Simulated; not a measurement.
A plane-wave DFT run (scalar-relativistic PAW potentials unless the input names others): input and command.

```yaml
crystal:
  lattice:
    - [0.0, 0.0, -5.7703876661]
    - [-5.4087942488, -3.1227688155, 0.0]
    - [0.0, 6.2455376311, 0.0]
  atoms:
    - { symbol: Hf, position: [1.0, 0.0, 0.0] }
    - { symbol: Hf, position: [1.0, 0.3333333333, 0.6666666667] }
    - { symbol: Hf, position: [1.0, 0.6666666667, 0.3333333333] }
    - { symbol: S, position: [0.2523940178, 0.3333333333, 0.3333333333] }
    - { symbol: S, position: [0.2523940178, 0.6666666667, 1.0] }
    - { symbol: S, position: [0.2523940178, 0.0, 0.6666666667] }
    - { symbol: S, position: [0.7476059822, 0.6666666667, 0.6666666667] }
    - { symbol: S, position: [0.7476059822, 1.0, 0.3333333333] }
    - { symbol: S, position: [0.7476059822, 0.3333333333, 1.0] }
basis:
  ecutwfc: 420
kpoints:
  mp_grid: { grid: [1, 1, 1] }
hamiltonian:
  xc: pbe
  dispersion: d3bj
scf:
  occupations: { method: gaussian, width: 0.1 }
  max_iter: 80
output:
  forces: true
  eigenvalues: true
  stress: true
```

```bash
dft run input.yaml --threads 2 --pin off --max-ram 5120MiB --backend cpu --events-out ev --progress --plain --runs-dir out
```

Abridged log:
```
Basis set: ecut = 420 eV, 3823 PW (Γ), exchange–correlation on 80×90×90 points (8 copies of the dense FFT grid, shifted against one another)
Bands: 69, of which v1, the nominal top of the filled ones, is band 57 counted from 1 (56 counted from 0)
Symmetry: 36 space group operations
k-points: 1
SCF iter   1: F=—  HF=-52591.852105 eV  |F-HF|=—  |Δ(HF+E_count)|=         —  Δρ=9.65e-3  dr2=3.07e-1  ethr=1.77e-3  ⟨swp⟩=6.0  Hψ=228  notcnv=0
SCF iter   2: F=—  HF=-52591.770698 eV  |F-HF|=—  |Δ(HF+E_count)|=   8.14e-2  Δρ=4.25e-3  dr2=3.94e-2  ethr=2.69e-4  ⟨swp⟩=2.0  Hψ=88  notcnv=0  defer=1
SCF iter   3: F=—  HF=-52591.760292 eV  |F-HF|=—  |Δ(HF+E_count)|=   1.04e-2  Δρ=1.44e-3  dr2=4.79e-3  ethr=3.45e-5  ⟨swp⟩=2.0  Hψ=111  notcnv=0
automatic band count: iteration 3 solves 66 bands in place of 69: the levels show a gap, and the empty bands left out lie too high to hold charge; the band table lists the bands solved (type scf.n_extra_bands for more)
SCF iter   4: F=—  HF=-52591.758891 eV  |F-HF|=—  |Δ(HF+E_count)|=   1.40e-3  Δρ=8.01e-4  dr2=1.03e-3  ethr=4.20e-6  ⟨swp⟩=2.0  Hψ=120  notcnv=0
SCF iter   5: F=—  HF=-52591.758956 eV  |F-HF|=—  |Δ(HF+E_count)|=   6.46e-5  Δρ=2.35e-4  dr2=1.03e-4  ethr=9.07e-7  ⟨swp⟩=2.0  Hψ=110  notcnv=0
SCF iter   6: F=—  HF=-52591.758990 eV  |F-HF|=—  |Δ(HF+E_count)|=   3.41e-5  Δρ=4.10e-5  dr2=4.63e-6  ethr=9.00e-8  ⟨swp⟩=2.0  Hψ=111  notcnv=0
SCF iter   7: F=—  HF=-52591.759149 eV  |F-HF|=—  |Δ(HF+E_count)|=   1.59e-4  Δρ=8.04e-6  dr2=3.06e-7  ethr=4.06e-9  ⟨swp⟩=2.0  Hψ=123  notcnv=0
SCF iter   8: F=-52591.759149 eV  HF=-52591.759149 eV  |F-HF|=1.14e-9  |Δ(HF+E_count)|=   1.96e-7  Δρ=2.77e-6  dr2=2.12e-8  ethr=8.77e-11  ⟨swp⟩=6.0  Hψ=303  notcnv=0
SCF 1 converged in 8 iterations: F = -52591.759149 eV  dr2 = 2.12e-8
SCF converged after 8 iterations
Free energy (F): -52591.759149 eV
Harris-Foulkes:  -52591.759149 eV  (|F-HF|=1.14e-9)
Internal energy: -52591.759149 eV  (E = F + TS)
E sigma→0 (E₀):  -52591.759149 eV
Fermi energy:    10.586041 eV
  E_disp       = -3.066424  (pairwise vdW)
--- Forces (eV/Å), atoms counted from 1 ---
  atom   1  Hf     0.00000000     0.00000000     0.00000000
  atom   2  Hf     0.00000000     0.00000000     0.00000000
  atom   3  Hf     0.00000000     0.00000000     0.00000000
  atom   4  S      0.00000000     0.00000000     0.29117169
  atom   5  S      0.00000000     0.00000000     0.29117169
  atom   6  S      0.00000000     0.00000000     0.29117169
  atom   7  S      0.00000000     0.00000000    -0.29117169
  atom   8  S      0.00000000     0.00000000    -0.29117169
  atom   9  S      0.00000000     0.00000000    -0.29117169
--- Stress (GPa, compression-positive) ---
        1.286243       0.000000       0.000000
        0.000000       1.286243       0.000000
        0.000000       0.000000       4.617220
  P = ⅓ Tr σ = 2.3966 GPa (23.966 kbar)
```

Question: What is wrong with this input?

Answer: The fault is one k-point for a small cell (kpoints.mp_grid.grid: [6, 6, 6] → [1, 1, 1], the first being the value of the sound run). Setting it back cures it. The run converged all the same, with an energy at zero smearing 193 meV/atom above the reference's, pressure 2.40 GPa, largest force 0.291 eV/Å, gap on the mesh 1.58 eV, so convergence alone doesn't show that an input is right. A reference run on usual settings, whose relaxation ended at this geometry, converged, and the end of its own relaxation has pressure -0.01 GPa, largest force 0.001 eV/Å, gap on the mesh 0.85 eV.

Time: 1.5 s on 2 threads of AMD EPYC 7R43 64-Core Processor (Zen 3), with other jobs on the host, peak memory 0.38 GiB.